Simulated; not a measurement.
Take a crystal in which In has been replaced by Ga on all its sites, with the cell rescaled by a rough guess (in some cases also distorted within its space group) and nothing relaxed:

```
Li Ga
1.0
     0.00000    3.23092    3.23092
     3.23092    0.00000    3.23092
     3.23092    3.23092    0.00000
Li Ga
2 2
Direct
  0.00000 0.00000 0.00000
  0.25000 0.25000 0.25000
  0.50000 0.50000 0.50000
  0.75000 0.75000 0.75000
```

The calculation used DFT PBE, scalar-relativistic, plane waves, PAW.

Plane waves to 420 eV, a k mesh through Γ of 12×12×12 on the computed 4-atom cell and Gaussian smearing (0.10 eV); no spin polarisation.

Will this cell want to expand or contract, and how hard?

The pressure is -3.3 GPa (positive in compression), so the cell would contract.

Is it a metal on this mesh?

Yes, a band crosses the Fermi level.

What is its energy against the elements in their standard states?

-0.310 eV/atom at this unrelaxed geometry, with the elements in the same functional.

Time and hardware: 3 timed runs behind this needed 3.3 to 28 s of wall time each, on one thread (processor not recorded). Of these: PBE single point, 5.6 s. The program was a development build.
